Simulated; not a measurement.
# LuPO4: field gradients at two levels of theory

Cell: a structure deposited in the COD (listed for 573 K), ions relaxed with PBE at fixed cell.

Space group I4_1/amd:1 (No. 141); a = 6.7989, c = 5.9664 Å.

```csv
site,Wyckoff,site symmetry,x,y,z
Lu,4a,-4m2,0.0000,0.5000,0.2500
P,4b,-4m2,0.0000,0.0000,0.5000
O,16h,.m.,0.0000,0.1775,0.3371
```

One atom of each set is listed; the run and its k-mesh use a cell of 12 atoms with edges of 5.66, 5.66, 5.66 Å.

First run. Computed with an electronic-structure code: DFT, PBE, plane waves and PAW, scalar-relativistic, 420 eV cutoff, Γ-centred 5×5×5 k-points, Fermi–Dirac smearing 0.02 eV.

```csv
site,V_zz (10²¹ V/m²),η
Lu,-3.07,0.00
P,-0.61,0.00
O,9.24,0.21
```

Second run. The same atoms and settings, except that the functional is r2SCAN and the cutoff is 500 eV.

(1) Given the first result, estimate the second.

## Answers

(1) 

| site | V_zz | η | change of V_zz |
| --- | --- | --- | --- |
| Lu | -2.44 | 0.00 | +0.63 |
| P | -0.80 | 0.00 | -0.19 |
| O | 9.41 | 0.18 | +0.17 |

The largest change of V_zz is on Lu, from -3.07 to -2.44. In per cent, |V_zz| changes by -20 on Lu, +31 on P, +2 on O (all sites that start above 0.5).

Without spin–orbit coupling the gradients at and beside Lu can be off by some per cent, at some sites by more.
For the second run: The largest force is 0.5 eV/Å, so the atoms aren't at the calculated equilibrium and relaxing them would move these values.

Run times: of two timed runs behind this (inputs of 12 atoms), the shorter needed 33 s of wall time and the longer 50 s, on one thread of Arm Neoverse V2. Launch command: `dft run input.yaml --threads 1 --pin off --max-ram 2560MiB --backend cpu --events-out ev --progress --plain --runs-dir out`. The hosts were shared with other jobs. The program was a development build.
